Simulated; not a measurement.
# Moving the pressure in PtZn

The cell as given:

Space group P4/mmm (No. 123). a = 2.864 Å, b = 2.864 Å, c = 3.510 Å, α = 90.00°, β = 90.00°, γ = 90.00°
```tsv
atom	site	symmetry	x	y	z
Pt	1a	4/mmm	0.0000	0.0000	0.0000
Zn	1d	4/mmm	0.5000	0.5000	0.5000
```

Kept alike: task relaxation of cell and atoms; functional PBEsol; k mesh 9 × 9 × 8; occupations fermi-dirac, width 0.05 eV; no spin polarisation. Program: an electronic-structure code, all-electron LAPW, scalar-relativistic. The mesh is that of the run's cell of 2 atoms. No spin-orbit coupling.

| pressure, P (GPa) | volume (Å³/atom) | first edge of the run's cell (Å) | third edge of the run's cell (Å) |
| --- | --- | --- | --- |
| 0 | 13.954 | 2.844 | 3.450 |
| 2 | 13.821 | 2.836 | 3.437 |
| 5 | 13.634 | 2.825 | 3.418 |
| 10 | 13.351 | 2.807 | 3.389 |
| 20 | 12.877 | 2.778 | 3.337 |
| 30 | 12.484 | 2.754 | 3.292 |

The relaxations keep at least the cell's symmetry (P4/mmm). For a metal such a mesh leaves the last digits unconverged. The runs follow the start's structure, whether or not it is the stable one at these pressures.

The volume falls from 13.954 to 12.484 Å³/atom between 0 and 30 GPa. The volume falls ever more slowly, since the solid stiffens under load. At the pressures aimed at, which the runs meet within some tenths of a GPa, the step from 0 to 5 GPa gives a mean bulk modulus near 216 GPa, the last step 323 GPa. The first edge of the run's cell falls from 2.844 to 2.754 Å between 0 and 30 GPa. The third edge of the run's cell falls from 3.450 to 3.292 Å between 0 and 30 GPa.

Cost: 6 timed runs behind this (PBEsol cell relaxation; inputs of 2 atoms) needed 83 to 91 s of wall time each (median 88 s), on one thread of Arm Neoverse V2. Launch command: `dft run input.yaml --threads 1 --pin off --max-ram 3072MiB --backend cpu --events-out ev --progress --plain --runs-dir out`. The hosts were shared, so the times are rough. The program was a development build.
